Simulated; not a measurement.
Debugging a calculation of Zr3O

Someone meant to compute Zr3O with PBE, plane waves and PAW and wrote this input.

```yaml
crystal:
  lattice:
    - [5.6172009101, 0.0, 0.0]
    - [-2.8086004551, 4.8646386863, 0.0]
    - [0.0, 0.0, 5.185]
  atoms:
    - { symbol: Zr, position: [0.3333, 0.0, 0.0] }
    - { symbol: Zr, position: [0.3333, 0.3333, 0.5] }
    - { symbol: Zr, position: [0.0, 0.3333, 0.0] }
    - { symbol: Zr, position: [0.6667, 0.0, 0.5] }
    - { symbol: Zr, position: [0.6667, 0.6667, 0.0] }
    - { symbol: Zr, position: [0.0, 0.6667, 0.5] }
    - { symbol: O, position: [0.3333333333, 0.6666666667, 0.25] }
    - { symbol: O, position: [0.6666666667, 0.3333333333, 0.75] }
basis:
  ecutwfc: 420
kpoints:
  mp_grid: { grid: [6, 6, 8] }
hamiltonian:
  xc: pbe
scf:
  occupations: { method: gaussian, width: 0.1 }
  max_iter: 2
  convergence: { accept_max_iter: true }
  initial_density: { chi_scale: 0, normalization: atom }
output:
  forces: true
  stress: true
  eigenvalues: true
```

Command:

```bash
dft run input.yaml --threads 2 --pin off --max-ram 5120MiB --backend cpu --events-out ev --progress --plain --runs-dir out
```

The program printed (HF is the Harris–Foulkes energy, dr2 the density residual in eV):

```text
Warning: output.stress: scf.convergence.accept_max_iter lets an SCF close with its threshold on dr2 unmet. What such a close leaves in the stress no threshold then bounds, and a free energy that looks settled does not show it. To mend it, remove scf.convergence.accept_max_iter
Pseudopotential: Zr, paw, valence charge 12, recommended cutoff 420 eV (normal)
Pseudopotential: O, paw, valence charge 6, recommended cutoff 420 eV (normal)
Crystal: 8 atoms, lattice volume = 141.684 Å³
Basis set: ecut = 420 eV, 2777 PW (Γ), exchange–correlation on 80×80×72 points (8 copies of the dense FFT grid, shifted against one another)
Bands: 51, of which v1, the nominal top of the filled ones, is band 42 counted from 1 (41 counted from 0)
Symmetry: 12 space group operations
Space group: P6322 (ITA 182), of the structure as read, at distance tolerance 5.2e-5 Å
k-points: 35 of 288 (time reversal used)
Initial density: superposition of atomic densities
SCF iter   1: HF=-26246.432934 eV  Δρ=7.64e-2  dr2=9.40e0
SCF iter   2: F=-26243.838522 eV  HF=-26244.236915 eV  Δρ=2.75e-2  dr2=7.93e-1
stopped at the declared iteration budget: scf.max_iter = 2 spent with dr2 = 7.9e-1 eV against the standard gate 1.0e-7 eV (scf.convergence.accept_max_iter; the run is reported unconverged — every observable carries the unconverged density's error)
SCF 1 stopped at its iteration budget after 2 iterations (unconverged): F = -26243.838522 eV  dr2 = 7.93e-1
SCF stopped at the declared iteration budget after 2 iterations (unconverged)
Free energy (F): -26243.838522 eV
E sigma→0 (E₀):  -26243.826408 eV
Entropy (-TS):   -0.024229 eV (-3.029 meV/atom)
Fermi energy:    15.075095 eV
--- Forces (eV/Å), atoms counted from 1 ---
  atom   1  Zr     0.46999592     0.00000000     0.00000000
  atom   2  Zr     0.23499796     0.40702841    -0.00000000
  atom   3  Zr    -0.23499796     0.40702841    -0.00000000
  atom   4  Zr    -0.46999592    -0.00000000    -0.00000000
  atom   5  Zr    -0.23499796    -0.40702841     0.00000000
  atom   6  Zr     0.23499796    -0.40702841     0.00000000
  atom   7  O     -0.00000000    -0.00000000     0.00000000
  atom   8  O     -0.00000000     0.00000000     0.00000000
--- Stress (GPa, compression-positive) ---
        2.754241      -0.000000       0.000000
       -0.000000       2.754241       0.000000
        0.000000       0.000000       3.222020
  P = ⅓ Tr σ = 2.9102 GPa (29.102 kbar)
```

**Question.** What is the cause?
A. A Hubbard U on a shell that the atom lacks
B. An unconverged density accepted at the iteration limit
C. One k-point for a metal
D. Fixed occupations on a metal
E. No empty bands beside a smearing

**Answer.** B. The numbers come from a density that isn't self-consistent. The cure is a higher limit and no acceptance.

Mended input, as a difference (which also takes the starting density of the reference run):

```diff
 scf:
-  max_iter: 2
-  convergence: { accept_max_iter: true }
-  initial_density: { chi_scale: 0, normalization: atom }
```

Result of the mended run: a pressure of 1.87 GPa, a largest force of 0.465 eV/Å, no gap.

The mended run took 25 s on 2 threads of Intel(R) Xeon(R) Processor @ 2.50GHz (Skylake/Cascade Lake), with other jobs on the host, peak memory 0.52 GiB.